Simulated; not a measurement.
LuPO4: a run for the field gradients

```yaml
crystal:
  lattice:
    - [-3.4025, 3.4025, 2.98625]
    - [3.4025, -3.4025, 2.98625]
    - [3.4025, 3.4025, -2.98625]
  atoms:
    - { symbol: Lu, position: [0.75, 0.25, 0.5] }
    - { symbol: Lu, position: [0.0, 0.0, 0.0] }
    - { symbol: P, position: [0.5, 0.5, 0.0] }
    - { symbol: P, position: [0.25, 0.75, 0.5] }
    - { symbol: O, position: [0.5199, 0.3424, 0.1775] }
    - { symbol: O, position: [0.0924, 0.4149, 0.3225] }
    - { symbol: O, position: [0.1649, 0.3424, 0.8225] }
    - { symbol: O, position: [0.0924, 0.7699, 0.6775] }
    - { symbol: O, position: [0.2301, 0.9076, 0.3225] }
    - { symbol: O, position: [0.6576, 0.4801, 0.8225] }
    - { symbol: O, position: [0.5851, 0.9076, 0.6775] }
    - { symbol: O, position: [0.6576, 0.8351, 0.1775] }
kpoints:
  mp_grid: { grid: [5, 5, 5] }
scf:
  occupations: { method: fermi_dirac, width: 0.02 }
  NELM: 60
  max_iter: 75
hamiltonian:
  xc: pbe
  pseudopotentials: { kind: paw }
output:
  forces: true
  stress: true
  populations: true
  efg:
    quadrupole_moments_barn: { Lu: 3.49, O: -0.02558 }
    contact_densities: true
```

```sh
dft run input.yaml --threads 1 --pin off --max-ram 2560MiB --backend cpu --events-out ev --progress --plain --runs-dir out
```

Problem. What happens when this input is run?

Solution. The program refused the input. The input holds a keyword of another program. The program says:

```
Error: YAML parse error: error: line 23 column 3: unknown field `NELM`, expected one of max_iter, algorithm, n_extra_bands, self_checks, convergence, lower_state_search, omitted_lower_state_checks, lower_solution_reach, mixing, occupations, eigensolver, initial_density, exx
  --> <input>:23:3
   |
21 | scf:
22 |   occupations: { method: fermi_dirac, width: 0.02 }
23 |   NELM: 60
   |   ^ unknown field `NELM`, expected one of max_iter, algorithm, n_extra_bands, self_checks, convergence, lower_state_search, omitted_lower_state_checks, lower_solution_reach, mixing, occupations, eigensolver, initial_density, exx
24 |   max_iter: 75
25 | hamiltonian:
   |
```

Against a sound input the change was `scf.NELM`: not typed → 60; `scf.max_iter`: not typed → 75.

With the sound settings the run converges and gives V_zz (10²¹ V/m²) Lu -1.72 (η 0.00), P -0.32 (η 0.00), O 8.76 (η 0.29). At this cell the PBE pressure is 6 GPa, so with PBE the cell would grow if it were relaxed. The largest force is 1.1 eV/Å, so the atoms aren't at the calculated equilibrium and relaxing them would move these values. Without spin–orbit coupling the gradients at and beside Lu can be off by some per cent, at some sites by more.
